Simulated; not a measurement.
Ideal shear of a crystal plane in AlGaAs₂

Method: DFT PBEsol, scalar-relativistic, plane waves, PAW. Cutoff 420 eV, Γ-centred 7×4×3 k-points, Gaussian smearing of 0.05 eV. No spin polarisation. Energies are free energies at this smearing, counted from the undisturbed cell; pressure is positive in compression.

The starting cell (as given, not relaxed at this level; it stands at -0.1 GPa, and it needn't be the usual structure):

```xyz
12
Lattice="2.0057 -3.4739 0.0000 2.0057 -1.1580 -6.5459 10.0283 3.4739 0.0000" Properties=species:S:1:pos:R:3 pbc="T T T"
Al    2.9669   -0.3618   -0.0047
Al    6.9782   -0.3618   -0.0047
Al   10.9895   -0.3618   -0.0047
Ga    2.9669   -2.6777   -3.2704
Ga    4.9725    0.7962   -3.2704
Ga    8.9839    0.7962   -3.2704
As   10.9895    1.9541   -4.0942
As    4.9725   -1.5198   -4.0942
As    8.9839   -1.5198   -4.0942
As    2.9669   -2.6777   -0.8130
As    4.9725    0.7962   -0.8130
As    8.9839    0.7962   -0.8130
```

The cut lies on the cell's a–b face, a (0 1 -1) plane (indices in the standard cell, whose axes needn't be the Cartesian ones shown) of area 26.67 Å², between layers 1.28 Å apart. Vector c is tilted by f times 0·a + 1·b (length 6.943 Å) with the atoms' Cartesian places fixed: one unrelaxed fault a cell. The traction is dγ/du, the slope of γ against the slip u in Å.

| f | γ (mJ/m²) | traction (GPa) |
| --- | --- | --- |
| 0.0000 | 0 | -0.1 |
| 0.0833 | 460 | 14.7 |
| 0.1667 | 1470 | 18.1 |
| 0.2500 | 2297 | 7.3 |
| 0.3333 | 2441 | 2.5 |
| 0.4167 | 2935 | 12.4 |
| 0.5000 | 3365 | -1.0 |
| 0.5833 | 2852 | -13.0 |
| 0.6667 | 2332 | -3.3 |
| 0.7500 | 2158 | -6.6 |
| 0.8333 | 1471 | -16.1 |
| 0.9167 | 471 | -15.0 |

Question: Read off the first barrier and the stress needed to climb it, and compare with Frenkel's sinusoid.

Answer: The traction changes sign between f = 0.417 and 0.500, so by linear interpolation the first maximum lies at f = 0.494, a slip of 3.43 Å, with γ ≈ 3366 mJ/m², which stands in for the unstable fault energy γ_us, and the steepest sampled slope before it is 18.1 GPa. A sinusoid γ = γ_us sin²(πu/λ) with its maximum there has λ = 6.86 Å and a largest slope πγ_us/λ = 15.4 GPa (1 mJ/m² per Å = 0.01 GPa). The stand-in is too high: the stress and forces give a traction of 48.4 GPa across the line at this point, so it is no saddle, and slip that bends off the line crosses lower.

Question: Is there a metastable fault on this line?

Answer: Apart from points where γ returns to about zero, no local minimum shows among the samples, so at this sampling the line offers no fault for a dislocation to split on; a fault can still lie off the line.

The cut is rigid; relaxing the faces lowers these energies and usually the stresses.

The gap closes along the scan, which can put kinks into the curve.